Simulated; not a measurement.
What does the program print for the nuclei with this input?

The cell is a Materials Project structure (computed, not necessarily an observed phase).

```yaml
crystal:
  lattice:
    - [8.6781142152, 0.0, 0.0]
    - [0.0, 14.03918336, 0.0]
    - [-6.7835654324, 0.0, 8.878065912]
  atoms:
    - { symbol: K, position: [0.85229456, 0.31173525, 0.07210646] }
    - { symbol: K, position: [0.14770544, 0.68826475, 0.92789354] }
    - { symbol: K, position: [0.14770544, 0.81173525, 0.42789354] }
    - { symbol: K, position: [0.68140906, 0.89585118, 0.40271733] }
    - { symbol: K, position: [0.63891123, 0.61252581, 0.47402778] }
    - { symbol: K, position: [0.36108877, 0.11252581, 0.02597222] }
    - { symbol: K, position: [0.36108877, 0.38747419, 0.52597222] }
    - { symbol: K, position: [0.63891123, 0.88747419, 0.97402778] }
    - { symbol: K, position: [0.68140906, 0.60414882, 0.90271733] }
    - { symbol: K, position: [0.31859094, 0.10414882, 0.59728267] }
    - { symbol: K, position: [0.31859094, 0.39585118, 0.09728267] }
    - { symbol: K, position: [0.85229456, 0.18826475, 0.57210646] }
    - { symbol: Al, position: [0.05465915, 0.06620037, 0.15900268] }
    - { symbol: Al, position: [0.94534085, 0.56620037, 0.34099732] }
    - { symbol: Al, position: [0.05465915, 0.43379963, 0.65900268] }
    - { symbol: Al, position: [0.94534085, 0.93379963, 0.84099732] }
    - { symbol: Te, position: [0.82327883, 0.39723335, 0.36165664] }
    - { symbol: Te, position: [0.17672117, 0.89723335, 0.13834336] }
    - { symbol: Te, position: [0.17672117, 0.60276665, 0.63834336] }
    - { symbol: Te, position: [0.82327883, 0.10276665, 0.86165664] }
    - { symbol: Te, position: [0.66971071, 0.6929085, 0.19508953] }
    - { symbol: Te, position: [0.33028929, 0.1929085, 0.30491047] }
    - { symbol: Te, position: [0.33028929, 0.3070915, 0.80491047] }
    - { symbol: Te, position: [0.66971071, 0.8070915, 0.69508953] }
    - { symbol: Te, position: [0.14038839, 0.55511708, 0.23543494] }
    - { symbol: Te, position: [0.85961161, 0.05511708, 0.26456506] }
    - { symbol: Te, position: [0.85961161, 0.44488292, 0.76456506] }
    - { symbol: Te, position: [0.14038839, 0.94488292, 0.73543494] }
kpoints:
  mp_grid: { grid: [4, 2, 3] }
scf:
  occupations: { method: fermi_dirac, width: 0.02 }
hamiltonian:
  xc: pbe
  pseudopotentials: { kind: paw }
output:
  forces: true
  stress: true
  populations: true
  efg:
    quadrupole_moments_barn: { K: 0.0603, Al: 0.1466 }
    contact_densities: true
```

```sh
dft run input.yaml --threads 1 --pin off --max-ram 3072MiB --backend cpu --events-out ev --progress --plain --runs-dir out
```

Of the output, the block on the nuclei alone is shown; the set-up, the SCF iterations, energies, forces and stress are cut. One atom of each set with nearly equal values is shown.

```
--- PAW observables at the nuclei: V_zz in 10²¹ V/m², potentials from the cell's mean, atoms counted from 1 ---
  atom   1  K  V_zz =    +0.686072   η = 0.9063   by run symmetry: allowed   C_q = +1.0003 MHz
            electrostatic potential = -2063.273767 V   contact ρ = 34767.266410 e/Å³
  atom   4  K  V_zz =    +1.765765   η = 0.4492   by run symmetry: allowed   C_q = +2.5746 MHz
            electrostatic potential = -2063.510104 V   contact ρ = 34767.751364 e/Å³
  atom   5  K  V_zz =    -1.051074   η = 0.5735   by run symmetry: allowed   C_q = -1.5325 MHz
            electrostatic potential = -2063.669881 V   contact ρ = 34767.820466 e/Å³
  atom  13  Al V_zz =    +1.229548   η = 0.7236   by run symmetry: allowed   C_q = +4.3585 MHz
            electrostatic potential = -1224.807018 V   contact ρ = 10084.852223 e/Å³
  atom  17  Te V_zz =   -25.107534   η = 0.5437   by run symmetry: allowed
            electrostatic potential = -8643.257483 V   contact ρ = 1468713.065766 e/Å³
  atom  21  Te V_zz =   +27.944584   η = 0.2365   by run symmetry: allowed
            electrostatic potential = -8643.670861 V   contact ρ = 1468706.995441 e/Å³
  atom  25  Te V_zz =   +28.439433   η = 0.1742   by run symmetry: allowed
            electrostatic potential = -8643.746218 V   contact ρ = 1468708.082120 e/Å³
```

Hardware: 1 thread of Arm Neoverse V1 (aarch64; 8 cores open to the job, memory cap 3.0 GiB, no GPU), a shared host with a load of 1.5 a core. Wall time 6.6 min, CPU time 6.6 min, peak memory 2.4 GiB.

Without spin–orbit coupling the gradients at and beside Te can be off by some per cent, at some sites by more.
